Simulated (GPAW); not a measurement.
Runs of GPAW 26.7.0 on TaRu. Symmetry: Cmmm, No. 65, orthorhombic system. Conventional cell: a = 3.308 Å, b = 4.683 Å, c = 4.162 Å, α = 90.00°, β = 90.00°, γ = 90.00°. Ta (site symmetry mmm) is surrounded by 4 Ru at 2.66 Å and 4 Ta at 2.87 Å. Around Ru (site symmetry mmm) lie 4 Ta at 2.66 Å and 4 Ru at 2.87 Å. The cell comes from a database or a generator and needn't be the stable form of this composition.

```csv
level,gap on the mesh (eV),pressure (GPa),relaxed volume (Å³/atom)
PBEsol+D3(BJ),none,0.0,15.11
PBEsol+D3(BJ)+ATM,none,0.0,15.14
PBEsol+D4,none,0.0,(a)
PBEsol+D3,none,0.0,(b)
PBEsol,none,0.0,15.51
```

Alike in all rows: task relaxation of cell and atoms; potentials or basis PAW data sets generated in the run's folder for this functional, pw; no spin polarisation; cell relaxed; k mesh 7 × 7 × 5; cutoff (eV) 600; smearing fermi-dirac 0.05 eV.

Problem. Fill in the values left out.

Solution. (a) 15.37; (b) 15.17.

Caveats: the real-space grid changes only in steps as the cell moves; pairwise dispersion overbinds metals, which lowers pressure and volume (some runs).

A k mesh can miss the band edges, and the runs leave out spin-orbit coupling on Ru, Ta.

A gap of «none» marks a metal or a gap under the smearing width.

Cost: 5 timed runs behind this (inputs of 2 atoms) took 3.3 to 4.5 min of wall time each (median 3.6 min), on one thread of Intel Xeon 6975P-C (Granite Rapids). Of these: PBEsol+D4 cell relaxation, 3.3 min; PBEsol cell relaxation, 4.5 min. Each time covers all that its run computed. The hosts were shared with other jobs, which can slow a run.
